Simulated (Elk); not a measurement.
The system is CdTe.

```xyz
2
Lattice="0.0000 3.2050 3.2050 3.2050 0.0000 3.2050 3.2050 3.2050 0.0000" Properties=species:S:1:pos:R:3 pbc="T T T"
Te    4.8075    4.8075    4.8075
Cd    0.0000    0.0000    0.0000
```

Base run:

```yaml
Program: Elk 11.2.3 (patched build)
Functional: PBE
Potentials_or_basis: APW+lo converged
rgkmax: 10
k_mesh: 7 × 7 × 7
Occupations: fermi-dirac, width 0.05 eV
Spin: no spin polarisation
```

Its results: band gap on the k mesh 0.87 eV, direct.

Question: The run is repeated on the same cell with these changes: functional from PBE to PBEsol. What comes out?

Answer: Band gap on the k mesh 0.75 eV, direct.

Caveats: spin-orbit coupling is left out, which moves the levels of the heavy elements; an odd mesh through Γ misses points on the zone boundary, where band edges often lie.

Not every run made on this cell is shown here.

Of two timed runs behind this (inputs of 2 atoms), the shorter took 91 s of wall time and the longer 2.3 min, on 4 threads of Arm Neoverse V1 or Intel Xeon at 2.5 GHz (Skylake/Cascade Lake). The hosts were shared, so the times are rough.
